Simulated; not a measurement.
# How settings move the results for ScRu

```yaml
crystal:
  lattice:
    - [3.19853, 0.00000, 0.00000]
    - [0.00000, 3.19853, 0.00000]
    - [0.00000, 0.00000, 3.19853]
  atoms:
    - { symbol: Sc, position: [0.50000, 0.50000, 0.50000] }
    - { symbol: Ru, position: [0.00000, 0.00000, 0.00000] }
```

Atoms are numbered in the order listed.

Structure from Materials Project entry mp-30867 (possibly hypothetical), not relaxed further.

Spin polarisation is left out, and whether a magnetic state lies lower isn't shown here.

All numbers below come from DFT, LDA, PAW with the program's default frozen-core files, scalar-relativistic.

The runs use a Γ-centred 10×10×10 k mesh, Fermi–Dirac smearing of 0.08 eV, cutoff 420 eV, no spin polarisation; the PAW files were made with PBE, and the program remakes their frozen cores for this functional. One setting is then changed at a time.

P includes the program's estimate of the Pulay (finite-basis) term, listed apart; without it the pressure would be far more sensitive to the cutoff.

```csv
PAW cutoff (eV),free energy less the base's (meV/atom),P (GPa),Pulay term in P (GPa)
420 (base),0.0,-8.93,0.02
250,926,-9.40,?
350,?,-8.94,1.14
500,-0.4,-8.94,0.01
600,-0.7,-8.94,0.01
800,-1.0,-8.94,0.00
```

What belongs in the row "350", column "free energy less the base's (meV/atom)"?

8.0.

What belongs in the row "250", column "Pulay term in P (GPa)"?

58.71.

Cost: 6 timed runs behind this (inputs of 2 atoms) took 2.4 to 11 s of wall time each (median 3.8 s), on one thread of Arm Neoverse V2 (where recorded). Some hosts were shared with other jobs. The program was a development build.
